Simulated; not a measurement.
**Defects and dopants in GaP**

Calculated with a plane-wave PAW code (scalar-relativistic, PAW set soft_2), not measured. The host crystal, relaxed (Kohn–Sham gap 1.45 eV):

```
Ga P
1.0
     0.00000    2.71922    2.71922
     2.71922    0.00000    2.71922
     2.71922    2.71922    0.00000
Ga P
1 1
Cartesian
  0.0000 0.0000 0.0000
  1.3596 1.3596 1.3596
```

Atoms are relaxed in small periodic supercells at the host's cell. Formation energies are those of the neutral defect, with atoms from and to the elements' standard states and no corrections; they are left out where an element with a U changes, an open 4f shell is known to end too high at times, atoms moved far or the cell holds a carrier in a band. Distances are those to the atoms of the nearest element, out to 1.25 times the shortest (mean and range); atoms of other elements can lie among them. They are left out where the atom moved off its site or the cell is too small to hold the shell. Moments under 0.05 μB aren't shown.

| defect | method | host atoms | formation energy (eV) | moment on the added atom (μB) | nearest element, host → defect (Å) | notes |
| --- | --- | --- | --- | --- | --- | --- |
| Ge on a Ga site | PBEsol | 32 | – | 0.06 | 4 P: 2.35 → 2.37 | d |
| Se on a P site | PBEsol | 32 | – | – | 4 Ga: 2.35 → 2.52 | d |
| In on a Ga site | PBEsol | 32 | 0.59 | – | 4 P: 2.35 → 2.49 | – |
| Sn on a Ga site | PBEsol | 32 | – | – | 4 P: 2.35 → 2.50 | d |
| La on a Ga site | PBEsol | 32 | ? | – | ? | – |
| Gd on a Ga site | PBEsol | 32 | 0.19 | 6.90 | 4 P: 2.35 → 2.63 | a b |
| Lu on a Ga site | PBEsol | 32 | -0.11 | – | 4 P: 2.35 → 2.57 | – |
| Hf on a Ga site | PBEsol | 32 | 1.08 | 0.22 | 4 P: 2.35 → 2.47 | c |
| Hg on a Ga site | PBEsol | 32 | – | – | 4 P: 2.35 → 2.48 | d |

Notes: a, Gd without a U keeps its half-filled shell, but its 4f levels lie too near the Fermi level; b, open f or d shells may hold a state above the lowest; c, the neutral cell has a partly filled level in the gap; d, the neutral cell holds a carrier in a band of the host.

What does the calculation give for the withheld row?

formation energy (eV): 0.68; nearest element, host → defect (Å): 4 P: 2.35 → 2.73.

Among the PBEsol rows the formation energy rises in the order Lu on a Ga site (-0.11), Gd on a Ga site (0.19), In on a Ga site (0.59), La on a Ga site (0.68), Hf on a Ga site (1.08).

Caveats: atoms kept the symmetry of the start, so a distorted state could lie lower; small cells.

Run times: 36 of the runs behind this needed 1.1 to 89 s of wall time each (median 6 s), on 8 threads of various AMD EPYC and Arm Neoverse processors. Among them: PBEsol cell relaxation (6 runs, 2 atoms), 1.3 to 1.8 s each; PBEsol phonon run (4 runs), 5.2 to 6 s each; PBEsol single point (6 runs, 32 atoms), 4.9 to 6.7 s each; PBEsol relaxation (14 runs, 32 atoms), 19 to 89 s each. Launch command: `dft run input.yaml --threads 8 --pin off --max-ram 16384MiB --backend cpu --events-out ev --progress --plain --runs-dir out`. The times give a sense of scale, and aren't a controlled comparison. The machines were shared with other jobs. The program was a development build.
